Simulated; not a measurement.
Infrared modes and screening in SiO2 (P6_322)

Perturbation theory with PBEsol in a PAW code on the PBEsol cell, ground state and force constants on a 6×6×2 mesh. The values are computed, spin-unpolarised, and not measurements.

Space group P6_322 (No. 182), hexagonal; a = 5.063 Å, c = 8.594 Å in the conventional setting, 15.90 Å³ an atom. Si has 4 O at 1.61–1.62 Å; O has 2 Si at 1.62 Å; O has 2 Si at 1.61 Å.

```
Si O
1.0
     5.06344    0.00000    0.00000
    -2.53172    4.38506    0.00000
     0.00000    0.00000    8.59434
Si O
4 8
Direct
  0.66667 0.33333 0.93716
  0.66667 0.33333 0.56284
  0.33333 0.66667 0.06284
  0.33333 0.66667 0.43716
  0.00000 0.41420 0.00000
  0.41420 0.41420 0.50000
  0.58580 0.00000 0.50000
  0.58580 0.58580 0.00000
  0.00000 0.58580 0.50000
  0.66667 0.33333 0.75000
  0.33333 0.66667 0.25000
  0.41420 0.00000 0.00000
```

Optical modes without the longitudinal term (negative means imaginary):

| ω (cm⁻¹) | degeneracy | IR intensity, summed over the level ((D/Å)²/amu) |
| --- | --- | --- |
| -17 | 2 | 0.00 |
| -12 | 2 | 0.01 |
| 240 | 1 | 0.00 |
| 252 | 2 | 0.00 |
| 275 | 1 | 0.00 |
| 285 | 2 | 0.00 |
| 330 | 1 | 0.00 |
| 359 | 2 | 4.09 |
| 414 | 1 | 17.74 |
| 433 | 2 | 0.00 |
| 433 | 2 | 27.24 |
| 464 | 1 | 0.00 |
| 676 | 1 | 0.00 |
| 749 | 1 | 0.00 |
| 757 | 2 | 7.21 |
| 758 | 2 | 0.00 |
| 1069 | 2 | 0.00 |
| 1070 | 2 | 118.79 |
| 1082 | 1 | 54.42 |
| 1147 | 1 | 15.11 |
| 1169 | 1 | 0.00 |
| 1242 | 1 | 0.00 |

2 optical levels at Γ are imaginary (17i, 12i cm⁻¹, printed negative): the cell isn't a minimum and would distort. Of the real levels 7 are infrared active, the strongest at 1070 cm⁻¹.

The electronic dielectric tensor ε∞ is 2.17 along x and y, 2.19 along z. Born charges, averaged over directions: Si +3.38, O -1.75 to -1.67 e. The program notes that the ground state's band table doesn't vouch for all the bands that the response reads.

For comparison, on the r2SCAN cell the mean ε∞ is 2.09 with r2SCAN (ground state on 6×6×4; least gap 6.17 eV in its run on 6×6×4 and the special points).

Cost: 7 timed runs behind this took 3.2 to 55 s of wall time each (median 8.6 s), on one NVIDIA H100 GPU, with 2 threads of AMD EPYC 7R13 (Zen 3). Of these: PBE band structure (12 atoms), 3.2 s; r2SCAN single point (12 atoms), 4.5 s; r2SCAN relaxation (12 atoms), 8.5 s; PBEsol relaxation (12 atoms), 8.6 s; PBEsol phonon run, 30 s; PBE relaxation (12 atoms), 55 s. Each time covers all that its run computed. The hosts were shared, and the program was a development build.
